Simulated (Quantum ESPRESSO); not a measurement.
# AlCu (Pm-3m) in Quantum ESPRESSO: settings compared

The runs below take AlCu through phonons, phonons and electron-phonon coupling, with PBEsol, LDA.

Program: Quantum ESPRESSO 7.5. These are calculated values, not measurements. Logs are shortened: lines on timing, memory, paths and dates and some standing lists are left out, and cuts for length are marked.

### 1 The structure

Symmetry: Pm-3m, No. 221, cubic system. Conventional cell: a = 2.998 Å, b = 2.998 Å, c = 2.998 Å, α = 90.00°, β = 90.00°, γ = 90.00°. Around Cu (site symmetry m-3m) lie 8 Al at 2.60 Å. Al (site symmetry m-3m) is surrounded by 8 Cu at 2.60 Å.

The cell comes from a database or a generator and needn't be the stable form of this composition.

### 2 Phonons, PBEsol

Input file pw.in:

```
&CONTROL
  calculation = 'scf'
  prefix = 'pwscf'
  outdir = './tmp'
  pseudo_dir = './pseudo'
  tprnfor = .true.
  tstress = .true.
  disk_io = 'low'
/
&SYSTEM
  ibrav = 0
  nat = 2
  ntyp = 2
  ecutwfc = 88
  nbnd = 22
  input_dft = 'pbesol'
  occupations = 'smearing'
  smearing = 'mp'
  degauss = 0.00999582
/
&ELECTRONS
  conv_thr = 4d-10
  electron_maxstep = 120
  mixing_beta = 0.5
/
ATOMIC_SPECIES
Cu    63.5460 Cu_ONCV_PBE-1.2.upf
Al    26.9815 Al_ONCV_PBE-1.2.upf
CELL_PARAMETERS angstrom
   2.9975090000    0.0000000000    0.0000000000
   0.0000000000    2.9975090000    0.0000000000
   0.0000000000    0.0000000000    2.9975090000
ATOMIC_POSITIONS crystal
Cu     0.5000000000    0.5000000000    0.5000000000
Al     0.0000000000    0.0000000000    0.0000000000
K_POINTS automatic
8 8 8 1 1 1
```

Input file relax.in:

```
&CONTROL
  calculation = 'vc-relax'
  prefix = 'pwscf'
  outdir = './tmp'
  pseudo_dir = './pseudo'
  tprnfor = .true.
  tstress = .true.
  disk_io = 'low'
  nstep = 40
  forc_conv_thr = 0.0001
  etot_conv_thr = 1d-06
/
&SYSTEM
  ibrav = 0
  nat = 2
  ntyp = 2
  ecutwfc = 88
  nbnd = 22
  input_dft = 'pbesol'
  occupations = 'smearing'
  smearing = 'mp'
  degauss = 0.00999582
/
&ELECTRONS
  conv_thr = 4d-10
  electron_maxstep = 120
  mixing_beta = 0.5
/
&IONS
  ion_dynamics = 'bfgs'
/
&CELL
  cell_dynamics = 'bfgs'
  press = 0
  press_conv_thr = 0.2
/
ATOMIC_SPECIES
Cu    63.5460 Cu_ONCV_PBE-1.2.upf
Al    26.9815 Al_ONCV_PBE-1.2.upf
CELL_PARAMETERS angstrom
   2.9975090000    0.0000000000    0.0000000000
   0.0000000000    2.9975090000    0.0000000000
   0.0000000000    0.0000000000    2.9975090000
ATOMIC_POSITIONS crystal
Cu     0.5000000000    0.5000000000    0.5000000000
Al     0.0000000000    0.0000000000    0.0000000000
K_POINTS automatic
8 8 8 1 1 1
```

Input file scf2.in:

```
&CONTROL
  calculation = 'scf'
  prefix = 'pwscf'
  outdir = './tmp'
  pseudo_dir = './pseudo'
  tprnfor = .true.
  tstress = .true.
  disk_io = 'low'
/
&SYSTEM
  ibrav = 0
  nat = 2
  ntyp = 2
  ecutwfc = 88
  nbnd = 22
  input_dft = 'pbesol'
  occupations = 'smearing'
  smearing = 'mp'
  degauss = 0.00999582
/
&ELECTRONS
  conv_thr = 1d-13
  electron_maxstep = 120
  mixing_beta = 0.5
  startingpot = 'file'
  startingwfc = 'file'
/
ATOMIC_SPECIES
Cu    63.5460 Cu_ONCV_PBE-1.2.upf
Al    26.9815 Al_ONCV_PBE-1.2.upf
CELL_PARAMETERS angstrom
   2.9609241082    0.0000000000    0.0000000000
   0.0000000000    2.9609241082    0.0000000000
   0.0000000000    0.0000000000    2.9609241082
ATOMIC_POSITIONS crystal
Cu     0.5000000000    0.5000000000    0.5000000000
Al     0.0000000000    0.0000000000    0.0000000000
K_POINTS automatic
8 8 8 1 1 1
```

Input file ph.in:

```
phonons of AlCu
&INPUTPH
  prefix = 'pwscf'
  outdir = './tmp'
  tr2_ph = 1d-18
  fildyn = 'dyn'
  niter_ph = 90
  alpha_mix(1) = 0.4
/
0.0000000000 0.0000000000 0.0000000000
```

Input file dynmat.in:

```
&INPUT
  fildyn = 'dyn'
  asr = 'crystal'
  filout = 'dynmat.disp'
  fileig = 'dynmat.eig'
/
```

Input file relax_v0.99.in:

```
&CONTROL
  calculation = 'relax'
  prefix = 'pwscf'
  outdir = './tmp'
  pseudo_dir = './pseudo'
  tprnfor = .true.
  tstress = .true.
  disk_io = 'low'
  nstep = 30
  forc_conv_thr = 0.0001
  etot_conv_thr = 1d-06
/
&SYSTEM
  ibrav = 0
  nat = 2
  ntyp = 2
  ecutwfc = 88
  nbnd = 22
  input_dft = 'pbesol'
  occupations = 'smearing'
  smearing = 'mp'
  degauss = 0.00999582
/
&ELECTRONS
  conv_thr = 1d-13
  electron_maxstep = 120
  mixing_beta = 0.5
/
&IONS
  ion_dynamics = 'bfgs'
/
ATOMIC_SPECIES
Cu    63.5460 Cu_ONCV_PBE-1.2.upf
Al    26.9815 Al_ONCV_PBE-1.2.upf
CELL_PARAMETERS angstrom
   2.9510212780    0.0000000000    0.0000000000
   0.0000000000    2.9510212780    0.0000000000
   0.0000000000    0.0000000000    2.9510212780
ATOMIC_POSITIONS crystal
Cu     0.5000000000    0.5000000000    0.5000000000
Al     0.0000000000    0.0000000000    0.0000000000
K_POINTS automatic
8 8 8 1 1 1
```

Input file ph_v0.99.in:

```
phonons at 0.99 of the volume
&INPUTPH
  prefix = 'pwscf'
  outdir = './tmp'
  tr2_ph = 1d-18
  fildyn = 'dyn_v0.99'
  niter_ph = 90
  alpha_mix(1) = 0.4
/
0.0000000000 0.0000000000 0.0000000000
```

Input file relax_v1.01.in:

```
&CONTROL
  calculation = 'relax'
  prefix = 'pwscf'
  outdir = './tmp'
  pseudo_dir = './pseudo'
  tprnfor = .true.
  tstress = .true.
  disk_io = 'low'
  nstep = 30
  forc_conv_thr = 0.0001
  etot_conv_thr = 1d-06
/
&SYSTEM
  ibrav = 0
  nat = 2
  ntyp = 2
  ecutwfc = 88
  nbnd = 22
  input_dft = 'pbesol'
  occupations = 'smearing'
  smearing = 'mp'
  degauss = 0.00999582
/
&ELECTRONS
  conv_thr = 1d-13
  electron_maxstep = 120
  mixing_beta = 0.5
/
&IONS
  ion_dynamics = 'bfgs'
/
ATOMIC_SPECIES
Cu    63.5460 Cu_ONCV_PBE-1.2.upf
Al    26.9815 Al_ONCV_PBE-1.2.upf
CELL_PARAMETERS angstrom
   2.9707611376    0.0000000000    0.0000000000
   0.0000000000    2.9707611376    0.0000000000
   0.0000000000    0.0000000000    2.9707611376
ATOMIC_POSITIONS crystal
Cu     0.5000000000    0.5000000000    0.5000000000
Al     0.0000000000    0.0000000000    0.0000000000
K_POINTS automatic
8 8 8 1 1 1
```

Input file ph_v1.01.in:

```
phonons at 1.01 of the volume
&INPUTPH
  prefix = 'pwscf'
  outdir = './tmp'
  tr2_ph = 1d-18
  fildyn = 'dyn_v1.01'
  niter_ph = 90
  alpha_mix(1) = 0.4
/
0.0000000000 0.0000000000 0.0000000000
```

Potentials or basis: SG15 PBE 1.2.

Run with:

```bash
OMP_NUM_THREADS=1 pw.x -in pw.in > pw.out
OMP_NUM_THREADS=1 pw.x -in relax.in > relax.out
OMP_NUM_THREADS=1 pw.x -in scf2.in > scf2.out
OMP_NUM_THREADS=1 ph.x -in ph.in > ph.out
OMP_NUM_THREADS=1 dynmat.x -in dynmat.in > dynmat.out
OMP_NUM_THREADS=1 pw.x -in relax_v0.99.in > relax_v0.99.out
OMP_NUM_THREADS=1 ph.x -in ph_v0.99.in > ph_v0.99.out
OMP_NUM_THREADS=1 pw.x -in relax_v1.01.in > relax_v1.01.out
OMP_NUM_THREADS=1 ph.x -in ph_v1.01.in > ph_v1.01.out
```

pw.out:

```text
This program is part of the open-source Quantum ESPRESSO suite
     for quantum simulation of materials; please cite
         "P. Giannozzi et al., J. Phys.:Condens. Matter 21 395502 (2009);
         "P. Giannozzi et al., J. Phys.:Condens. Matter 29 465901 (2017);
         "P. Giannozzi et al., J. Chem. Phys. 152 154105 (2020);
     in publications or presentations arising from this work. More details at

     IMPORTANT: XC functional enforced from input :
     Exchange-correlation= PBESOL
                           (   1   4  10   8   0   0   0)
     Any further DFT definition will be discarded
     Please, verify this is what you really want

     Message from routine setup:
     using ibrav=0 with symmetry is DISCOURAGED, use correct ibrav instead

     G-vector sticks info
     --------------------
     sticks:   dense  smooth     PW     G-vecs:    dense   smooth      PW
     Sum         885     885    261                20341    20341    3239

     Using Slab Decomposition

     bravais-lattice index     =            0
     lattice parameter (alat)  =       5.6645  a.u.
     unit-cell volume          =     181.7515 (a.u.)^3
     number of atoms/cell      =            2
     number of atomic types    =            2
     number of electrons       =        30.00
     number of Kohn-Sham states=           22
     kinetic-energy cutoff     =      88.0000  Ry
     charge density cutoff     =     352.0000  Ry
     scf convergence threshold =      4.0E-10
     mixing beta               =       0.5000
     number of iterations used =            8  plain     mixing
     Exchange-correlation= PBESOL
                           (   1   4  10   8   0   0   0)

     celldm(1)=   5.664471  celldm(2)=   0.000000  celldm(3)=   0.000000
     celldm(4)=   0.000000  celldm(5)=   0.000000  celldm(6)=   0.000000

     crystal axes: (cart. coord. in units of alat)
               a(1) = (   1.000000   0.000000   0.000000 )
               a(2) = (   0.000000   1.000000   0.000000 )
               a(3) = (   0.000000   0.000000   1.000000 )

     reciprocal axes: (cart. coord. in units 2 pi/alat)
               b(1) = (  1.000000  0.000000  0.000000 )
               b(2) = (  0.000000  1.000000  0.000000 )
               b(3) = (  0.000000  0.000000  1.000000 )

     PseudoPot. # 1 for Cu read from file:
     Cu_ONCV_PBE-1.2.upf
     Pseudo is Norm-conserving, Zval = 19.0
     Generated using ONCVPSP code by D. R. Hamann
     Using radial grid of  602 points,  6 beta functions with:
                l(1) =   0
                l(2) =   0
                l(3) =   1
                l(4) =   1
                l(5) =   2
                l(6) =   2

     PseudoPot. # 2 for Al read from file:
     Al_ONCV_PBE-1.2.upf
     Pseudo is Norm-conserving, Zval = 11.0
     Generated using ONCVPSP code by D. R. Hamann
     Using radial grid of  602 points,  4 beta functions with:
                l(1) =   0
                l(2) =   0
                l(3) =   1
                l(4) =   1

     atomic species   valence    mass     pseudopotential
     Cu               19.00    63.54600     Cu( 1.00)
     Al               11.00    26.98150     Al( 1.00)

     48 Sym. Ops., with inversion, found

   Cartesian axes

     site n.     atom                  positions (alat units)
         1        Cu     tau(   1) = (   0.5000000   0.5000000   0.5000000  )
         2        Al     tau(   2) = (   0.0000000   0.0000000   0.0000000  )

     number of k points=    20  Methfessel-Paxton smearing, width (Ry)=  0.0100
                       cart. coord. in units 2pi/alat
        k(    1) = (   0.0625000   0.0625000   0.0625000), wk =   0.0312500
        k(    2) = (   0.0625000   0.0625000   0.1875000), wk =   0.0937500
        k(    3) = (   0.0625000   0.0625000   0.3125000), wk =   0.0937500
        k(    4) = (   0.0625000   0.0625000   0.4375000), wk =   0.0937500
        k(    5) = (   0.0625000   0.1875000   0.1875000), wk =   0.0937500
        k(    6) = (   0.0625000   0.1875000   0.3125000), wk =   0.1875000
[... 12 lines left out ...]
        k(   19) = (   0.3125000   0.4375000   0.4375000), wk =   0.0937500
        k(   20) = (   0.4375000   0.4375000   0.4375000), wk =   0.0312500

     Dense  grid:    20341 G-vectors     FFT dimensions: (  36,  36,  36)

     Initial potential from superposition of free atoms

     starting charge      29.8918, renormalised to      30.0000
     Starting wfcs are random

     Self-consistent Calculation

     iteration #  1     ecut=    88.00 Ry     beta= 0.50
     Davidson diagonalization with overlap
     ethr =  1.00E-02,  avg # of iterations = 10.1

     Threshold (ethr) on eigenvalues was too large:
     Diagonalizing with lowered threshold

     Davidson diagonalization with overlap
     ethr =  1.33E-04,  avg # of iterations =  2.5

     total energy              =    -503.03147229 Ry
     estimated scf accuracy    <       0.03316805 Ry

     iteration #  2     ecut=    88.00 Ry     beta= 0.50
     Davidson diagonalization with overlap
     ethr =  1.11E-04,  avg # of iterations =  2.0

     total energy              =    -503.03312244 Ry
     estimated scf accuracy    <       0.00620933 Ry

     iteration #  3     ecut=    88.00 Ry     beta= 0.50
     Davidson diagonalization with overlap
     ethr =  2.07E-05,  avg # of iterations =  3.0

     total energy              =    -503.03424301 Ry
     estimated scf accuracy    <       0.00477687 Ry

     iteration #  4     ecut=    88.00 Ry     beta= 0.50
     Davidson diagonalization with overlap
     ethr =  1.59E-05,  avg # of iterations =  1.9

     total energy              =    -503.03498711 Ry
     estimated scf accuracy    <       0.00006473 Ry

     iteration #  5     ecut=    88.00 Ry     beta= 0.50
     Davidson diagonalization with overlap
     ethr =  2.16E-07,  avg # of iterations =  2.1

     total energy              =    -503.03499491 Ry
     estimated scf accuracy    <       0.00000257 Ry

     iteration #  6     ecut=    88.00 Ry     beta= 0.50
     Davidson diagonalization with overlap
     ethr =  8.57E-09,  avg # of iterations =  1.4

     total energy              =    -503.03499503 Ry
     estimated scf accuracy    <       0.00000012 Ry

     iteration #  7     ecut=    88.00 Ry     beta= 0.50
     Davidson diagonalization with overlap
     ethr =  3.92E-10,  avg # of iterations =  2.0

     total energy              =    -503.03499505 Ry
     estimated scf accuracy    <          3.0E-09 Ry

     iteration #  8     ecut=    88.00 Ry     beta= 0.50
     Davidson diagonalization with overlap
     ethr =  9.92E-12,  avg # of iterations =  2.0

     End of self-consistent calculation

          k = 0.0625 0.0625 0.0625 (  2529 PWs)   bands (ev):

   -98.9467 -88.5461 -56.1330 -56.1330 -56.1330 -50.0039 -50.0039 -50.0039
     3.8470  10.3820  10.3820  11.3381  11.3512  11.3512  18.2044  18.2044
    18.6226  22.6774  22.6774  25.8472  31.8908  31.8937

          k = 0.0625 0.0625 0.1875 (  2531 PWs)   bands (ev):

   -98.9466 -88.5460 -56.1351 -56.1329 -56.1329 -50.0057 -50.0038 -50.0038
     4.3717  10.3662  10.4543  11.2103  11.2166  11.3644  15.4684  18.7616
    19.1191  22.9133  24.5511  28.1269  28.8567  29.0232

          k = 0.0625 0.0625 0.3125 (  2540 PWs)   bands (ev):

   -98.9464 -88.5458 -56.1381 -56.1326 -56.1326 -50.0083 -50.0037 -50.0037
     5.3993   9.9688  10.5611  11.0382  11.0702  11.3865  13.1688  19.7779
    20.2298  23.2526  25.7034  26.2594  26.3330  30.6672

          k = 0.0625 0.0625 0.4375 (  2530 PWs)   bands (ev):

   -98.9463 -88.5457 -56.1402 -56.1325 -56.1325 -50.0101 -50.0035 -50.0035
     6.8707   8.6087  10.6447  10.9141  11.0027  11.4022  12.2111  21.0601
    21.7953  22.9401  23.8321  25.0741  27.0802  28.8636

          k = 0.0625 0.1875 0.1875 (  2544 PWs)   bands (ev):

   -98.9465 -88.5459 -56.1350 -56.1350 -56.1327 -50.0057 -50.0055 -50.0037
     4.8876  10.4441  10.4738  11.0655  11.2131  11.2596  15.6093  16.4169
    19.5356  23.7506  26.1404  26.9110  28.8152  29.3781
[... 69 lines left out ...]
   -98.9459 -88.5453 -56.1373 -56.1373 -56.1373 -50.0076 -50.0076 -50.0076
     8.0758  10.2880  10.2880  11.2147  11.2323  11.2323  15.3405  15.3405
    16.7955  21.2589  21.2589  22.0097  27.6112  33.4814

          k = 0.3125 0.3125 0.4375 (  2524 PWs)   bands (ev):

   -98.9458 -88.5452 -56.1394 -56.1372 -56.1371 -50.0093 -50.0075 -50.0074
     8.9373  10.0076  10.1650  11.2595  11.2808  12.0270  13.4724  16.8712
    17.6257  18.8748  19.5351  22.7837  25.4464  34.2997

          k = 0.3125 0.4375 0.4375 (  2516 PWs)   bands (ev):

   -98.9457 -88.5450 -56.1392 -56.1392 -56.1369 -50.0092 -50.0092 -50.0073
     9.3678   9.9955  10.0233  11.3060  11.6938  12.8847  14.1499  15.4288
    16.7646  18.7167  20.3585  20.7630  23.1287  35.9480

          k = 0.4375 0.4375 0.4375 (  2512 PWs)   bands (ev):

   -98.9456 -88.5449 -56.1390 -56.1390 -56.1390 -50.0091 -50.0091 -50.0091
     9.6620   9.8566   9.8566  11.7132  11.7132  14.1324  15.6440  15.6440
    16.7569  18.0637  18.0637  18.9169  20.8205  39.1120

     the Fermi energy is    15.3405 ev

!    total energy              =    -503.03499505 Ry
     estimated scf accuracy    <          2.6E-10 Ry
     smearing contrib. (-TS)   =       0.00005195 Ry
     internal energy E=F+TS    =    -503.03504700 Ry

     The total energy is F=E-TS. E is the sum of the following terms:
     one-electron contribution =    -307.05234619 Ry
     hartree contribution      =     154.47148043 Ry
     xc contribution           =     -49.84595132 Ry
     ewald contribution        =    -300.60822991 Ry

     convergence has been achieved in   8 iterations

     Forces acting on atoms (cartesian axes, Ry/au):

     atom    1 type  1   force =     0.00000000    0.00000000    0.00000000
     atom    2 type  2   force =     0.00000000    0.00000000    0.00000000

     Total force =     0.000000     Total SCF correction =     0.000000

     Computing stress (Cartesian axis) and pressure

          total   stress  (Ry/bohr**3)                   (kbar)     P=      -41.88
  -0.00028467   0.00000000   0.00000000          -41.88        0.00        0.00
   0.00000000  -0.00028467   0.00000000            0.00      -41.88        0.00
   0.00000000   0.00000000  -0.00028467            0.00        0.00      -41.88

=------------------------------------------------------------------------------=
   JOB DONE.
=------------------------------------------------------------------------------=
```

It took 6.8 min on 1 thread of Intel Xeon 6975P-C (Granite Rapids), shared host; peak memory 0.07 GiB.

What came out:

```
Free energy                            : -6844.1527 eV
Relaxed volume                         : 12.98 Å³/atom
Relaxed cell                           : a = 2.961 Å, b = 2.961 Å, c = 2.961 Å, α = 90.00°, β = 90.00°, γ = 90.00°
Space group after relaxing (to 0.05 Å) : Pm-3m (No. 221)
Pressure after relaxing                : 0.0 GPa
Band gap on the k mesh                 : none (metal or under the smearing width)
Highest phonon frequency at Γ          : 247 cm⁻¹
```

Step by step:
```tsv
step	energy change (eV)	largest force (eV/Å)	pressure (GPa)	volume (Å³)
1	0.0000	0.0000	-4.19	26.93
2	-0.0108	0.0000	-1.85	26.36
3	-0.0132	0.0000	0.16	25.93
4	-0.0132	0.0000	0.00	25.96
5	-0.0132	0.0000	0.00	25.96
```

Final structure:
```yaml
crystal:
  lattice:
    - [2.96092, 0.00000, 0.00000]
    - [0.00000, 2.96092, 0.00000]
    - [0.00000, 0.00000, 2.96092]
  atoms:
    - { symbol: Cu, position: [0.50000, 0.50000, 0.50000] }
    - { symbol: Al, position: [0.00000, 0.00000, 0.00000] }
```

Phonon frequencies in cm⁻¹ (negative: imaginary):
```tsv
q point	frequencies
(0.000, 0.000, 0.000)	-17 -17 -17 247 247 247
```

Mode Grüneisen parameters of phonons at Γ, in order of frequency: n/a, n/a, n/a, 2.28, 2.28, 2.28

Optical modes at Γ, degenerate ones joined:
```tsv
cm⁻¹	components	symmetry	active in
246	3	T1u	IR
```

Frequencies at 99 % and 101 % of the volume (pressures 1.3 and -1.2 GPa), ions relaxed:
```
mode  99 % (cm⁻¹)  101 % (cm⁻¹)  Grüneisen parameter
   4        252.4         241.2                 2.28
   5        252.4         241.2                 2.28
   6        252.4         241.2                 2.28
```

Caveat: the mesh is thin for the phonons of a metal; the potentials were made for another functional, which shifts forces and pressure.

(Continued in part 2 of 2.)
